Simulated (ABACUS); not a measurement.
# PrO (Fm-3m) in ABACUS: a series of runs

Runs on PrO. Level: PBE. Tasks: single point.

Program: ABACUS 3.10.1. These are calculated values, not measurements. Logs are shortened: lines on timing, memory, paths and dates and some standing lists are left out, and cuts for length are marked.

## 1. Starting point

The structure is cubic, space group Fm-3m (No. 225). The conventional cell has a = 5.079 Å, b = 5.079 Å, c = 5.079 Å, α = 90.00°, β = 90.00°, γ = 90.00°. Around Pr (site symmetry m-3m) lie 6 O at 2.54 Å. Around O (site symmetry m-3m) lie 6 Pr at 2.54 Å.

The cell comes from a database or a generator and needn't be the stable form of this composition.

## 2. Single point, PBE, collinear spin, ferromagnetic start

INPUT reads:

```
INPUT_PARAMETERS
suffix              PrO
calculation         scf
basis_type          pw
pseudo_dir          ./
symmetry            1
dft_functional      pbe
ecutwfc             84
pseudo_rcut         10
nspin               2
nbands              13
ks_solver           dav
smearing_method     fd
smearing_sigma      0.00367493
scf_thr             1e-08
scf_nmax            100
mixing_type         broyden
mixing_beta         0.4
cal_force           1
cal_stress          1
kpar                4
```

STRU reads:

```
ATOMIC_SPECIES
Pr 140.9077 Pr.upf
O 15.9990 O.upf

LATTICE_CONSTANT
1.8897261246

LATTICE_VECTORS
0.0000000000 2.5393665511 2.5393665511
2.5393665511 0.0000000000 2.5393665511
2.5393665511 2.5393665511 0.0000000000

ATOMIC_POSITIONS
Direct

Pr
0.0
1
0.0000000000 0.0000000000 0.0000000000 1 1 1 mag 0

O
0.0
1
0.5000000000 0.5000000000 0.5000000000 1 1 1 mag 0
```

KPT reads:

```
K_POINTS
0
Gamma
9 9 9 0 0 0
```

Potentials or basis: PseudoDojo NC SR 0.4.1 PBE standard, lanthanides 3+ (f in core), plane waves.

Run with:

```sh
> OMP_NUM_THREADS=1 mpirun -np 4 abacus > log
```

running log:

```text
ABACUS v3.10.1

               Atomic-orbital Based Ab-initio Computation at UStc

 ------------------------------------------------------------------------------------

 READING GENERAL INFORMATION
                           global_out_dir = OUT.PrO/
                           global_in_card = INPUT
                               pseudo_dir = ./
[... 8 lines left out ...]

 READING ATOM TYPE 1
                               atom label = Pr
                      L=0, number of zeta = 1
                      L=1, number of zeta = 1
                      L=2, number of zeta = 1
             number of atom for this type = 1
               magnetization of element 1 = 0

 READING ATOM TYPE 2
                               atom label = O
                      L=0, number of zeta = 1
                      L=1, number of zeta = 1
                      L=2, number of zeta = 1
             number of atom for this type = 1
               magnetization of element 2 = 0
          Autoset magnetism for this atom = 1
          Autoset magnetism for this atom = 1

                        TOTAL ATOM NUMBER = 2
DIRECT COORDINATES
    atom                   x                   y                   z     mag                  vx                  vy                  vz
taud_Pr1            0.0000000000        0.0000000000        0.0000000000  1.0000        0.0000000000        0.0000000000        0.0000000000
taud_O1            0.5000000000        0.5000000000        0.5000000000  1.0000        0.0000000000        0.0000000000        0.0000000000

                          Volume (Bohr^3) = 221.005
                             Volume (A^3) = 32.7496

 Lattice vectors: (Cartesian coordinate: in unit of a_0)
                   +0            +2.53937            +2.53937
             +2.53937                  +0            +2.53937
             +2.53937            +2.53937                  +0
 Reciprocal vectors: (Cartesian coordinate: in unit of 2 pi/a_0)
            -0.196899           +0.196899           +0.196899
            +0.196899           -0.196899           +0.196899
            +0.196899           +0.196899           -0.196899
 The esolver type has been set to : ksdft_pw

                PAO radial cut off (Bohr) = 10

 Read in pseudopotential file is Pr.upf
                     pseudopotential type = NC
          exchange-correlation functional = PBE
                 nonlocal core correction = 1
                        valence electrons = 11
                                     lmax = 3
                           number of zeta = 4
                     number of projectors = 7
                           L of projector = 0
                           L of projector = 0
                           L of projector = 1
                           L of projector = 1
                           L of projector = 2
                           L of projector = 2
                           L of projector = 3
[... 179 lines left out ...]
 projector 1 L=0
 projector 2 L=0
 projector 3 L=1
 projector 4 L=1
 projector 5 L=2
      TOTAL NUMBER OF NONLOCAL PROJECTORS = 38

 Init Non-Local PseudoPotential table :
 Init Non-Local-Pseudopotential done.

                                     npwx = 2876

 Make real space PAO into reciprocal space.
       max mesh points in Pseudopotential = 1001
     dq(describe PAO in reciprocal space) = 0.01
                                    max q = 1104

 number of pseudo atomic orbitals for Pr is 4
WARNING: norm of atomic wavefunction # 3 of atomic type Pr is 0.999628, renormalized
WARNING: norm of atomic wavefunction # 4 of atomic type Pr is 0.998422, renormalized

 number of pseudo atomic orbitals for O is 2

 -------------------------------------------
 SELF-CONSISTENT
 -------------------------------------------
                                 init_chg = atomic

 PW ALGORITHM --------------- ION=   1  ELEC=   1--------------------------------
          total magnetism (Bohr mag/cell) = 0.256562
       absolute magnetism (Bohr mag/cell) = 0.291186
                        nelec for spin up = 8.62828
                      nelec for spin down = 8.37172
[... 161 lines left out ...]
 Density error is 4.59589554765e-10
                          Error Threshold = 1.69073747638e-10
----------------------------------------------------------
     Energy           Rydberg                 eV
----------------------------------------------------------
 E_KohnSham     -107.0000106682      -1455.8098311478
 E_KS(sigma->0) -106.9997662191      -1455.8065052481
 E_Harris       -106.9999509509      -1455.8090186527
 E_band         -0.0750704562        -1.0213859557
 E_one_elec     -4.9920064012        -67.9197315082
 E_Hartree      13.6505439730        185.7251788319
 E_xc           -25.6683985475       -349.2364787811
 E_Ewald        -89.9896607944       -1224.3721478910
 E_entropy(-TS) -0.0004888981        -0.0066517992
 E_descf        0.0000000000         0.0000000000
 E_exx          0.0000000000         0.0000000000
 E_Fermi        1.1196234262         15.2332582100
----------------------------------------------------------

 charge density convergence is achieved
 final etot is -1455.8098311 eV
 EFERMI = 15.23325821 eV

 STATE ENERGY(eV) AND OCCUPATIONS    NSPIN == 2
SPIN UP :
 1/9 kpoint (Cartesian) = 0.0000 0.0000 0.0000 (2837 pws)
       1       -21.9032     0.00137174
       2       -4.31402     0.00137174
       3       -3.16923     0.00137174
       4       -3.16923     0.00137174
       5       -3.16923     0.00137174
       6        10.7582     0.00137174
       7        10.7582     0.00137174
       8        10.7582     0.00137174
       9        15.2039    0.000881644
      10        15.6409    3.94939e-07
      11        15.6409    3.94939e-07
      12        15.6409    3.94939e-07
      13        18.0316    6.78296e-28
[... 61 lines left out ...]
 6/9 kpoint (Cartesian) = 0.0000 0.0000 0.043755 (2838 pws)
       1       -21.8672     0.00823045
       2       -4.81570     0.00823045
       3       -3.24133     0.00823045
       4       -3.24133     0.00823045
       5       -2.69934     0.00823045
       6        9.93552     0.00823045
       7        10.6924     0.00823045
       8        10.6924     0.00823045
       9        15.0727     0.00791130
      10        15.8157    7.18128e-08
      11        16.2636    9.25224e-12
      12        16.2636    9.25224e-12
      13        18.2274    8.10035e-29

[... levels at 12 further k points ...]

------------------------------------------------------------------------------------------
 TOTAL-FORCE (eV/Angstrom)
------------------------------------------------------------------------------------------
                       Pr1         0.0000000000         0.0000000000         0.0000000000
                        O1         0.0000000000         0.0000000000         0.0000000000
------------------------------------------------------------------------------------------

----------------------------------------------------------------
 TOTAL-STRESS (KBAR)
----------------------------------------------------------------
        12.1387979028         0.0000000000         0.0000000000
        -0.0000000000        12.1387979028         0.0000000000
        -0.0000000000         0.0000000000        12.1387979028
----------------------------------------------------------------
 TOTAL-PRESSURE: 12.138798 KBAR

 --------------------------------------------
 !FINAL_ETOT_IS -1455.8098311477522202 eV
 --------------------------------------------
```

stdout:

```text
ABACUS v3.10.1

               Atomic-orbital Based Ab-initio Computation at UStc

%%%%%%%%%%%%%%%%%%%%%%%%%%%%%%%%%%%%%%%%%%%%%%%%%%%%%%%%%%%%%%%%%%%%%%%%%%%%%%%%%%%%%%%%%%%%%%%%%%%%%%%%%
 Warning: the number of valence electrons in pseudopotential > 5 for Pr: [Xe] 4f3 6s2
[... 37 lines left out ...]
 TOTAL-STRESS (KBAR)
----------------------------------------------------------------
        12.1387979028         0.0000000000         0.0000000000
        -0.0000000000        12.1387979028         0.0000000000
        -0.0000000000         0.0000000000        12.1387979028
----------------------------------------------------------------
 TOTAL-PRESSURE: 12.138798 KBAR
```

Wall time 12 s (4 MPI ranks of INTEL XEON PLATINUM 8581C at 2.10GHz (Emerald Rapids), shared host); peak memory 0.44 GiB.

What came out:

```yaml
Free_energy: -1455.8098 eV
Band_gap_on_the_k_mesh: none (metal or under the smearing width)
Net_moment: 0.00 μB per cell
Absolute_moment: 0.00 μB per cell
```

Levels at points of the mesh, in eV from the Fermi level:
Spin up:
```
           k point  band 6  band 7  band 8  band 9  band 10  band 11  band 12  band 13
(0.00, 0.00, 0.00)   -4.48   -4.48   -4.48   -0.03     0.41     0.41     0.41     2.80
```
Spin down:
| k point | band 7 | band 8 | band 9 | band 10 | band 11 | band 12 |
| --- | --- | --- | --- | --- | --- | --- |
| (0.00, 0.00, 0.00) | -4.48 | -4.48 | -0.03 | 0.41 | 0.41 | 0.41 |

Caveat: the magnetic or orbital state may not be the lowest; all typed moments are zero, and the program then starts from 1 μB on every atom; spin-orbit coupling is left out, which moves the levels of the heavy elements; the 4f electrons are frozen in the core as for a trivalent ion, so they carry no moment and show no levels. With open d or f shells a metallic result of PBE can be an artefact of self-interaction; +U or a hybrid may open a gap.

## 3. Single point, PBE, collinear spin, ferromagnetic start (atoms moved at random, drawn with an rms of 0.05 Å)

INPUT is that of step 2.

STRU: that of step 2 with these lines changed.

```diff
@@ -18,3 +18,3 @@
 1
-0.0000000000 0.0000000000 0.0000000000 1 1 1 mag 0
+0.0107440000 -0.0073540000 0.0115560000 1 1 1 mag 0
 
@@ -23,2 +23,2 @@
 1
-0.5000000000 0.5000000000 0.5000000000 1 1 1 mag 0
+0.5078250000 0.4944570000 0.4897910000 1 1 1 mag 0
```

KPT is that of step 2.

Potentials or basis: PseudoDojo NC SR 0.4.1 PBE standard, lanthanides 3+ (f in core), plane waves.

Run with:

```sh
> OMP_NUM_THREADS=1 mpirun -np 4 abacus > log
```

Run time: 1.8 min. Hardware: 4 MPI ranks of INTEL XEON PLATINUM 8581C at 2.10GHz (Emerald Rapids), shared host; peak memory 0.88 GiB.

The run converged. Its results:

```
Free energy            : -1455.7882 eV
Largest force          : 0.536 eV/Å
Band gap on the k mesh : none (metal or under the smearing width)
Net moment             : 0.00 μB per cell
Absolute moment        : 0.00 μB per cell
```

Forces on the atoms (eV/Å):
```
Pr  -0.336 -0.417 -0.019
O    0.336  0.417  0.019
```

Caveat: the magnetic or orbital state may not be the lowest; all typed moments are zero, and the program then starts from 1 μB on every atom; there are fewer bands than atomic start orbitals, so a level may be missed at k points of high symmetry; spin-orbit coupling is left out, which moves the levels of the heavy elements; the 4f electrons are frozen in the core as for a trivalent ion, so they carry no moment and show no levels. The state reached can hang on the start; a lower one may exist.
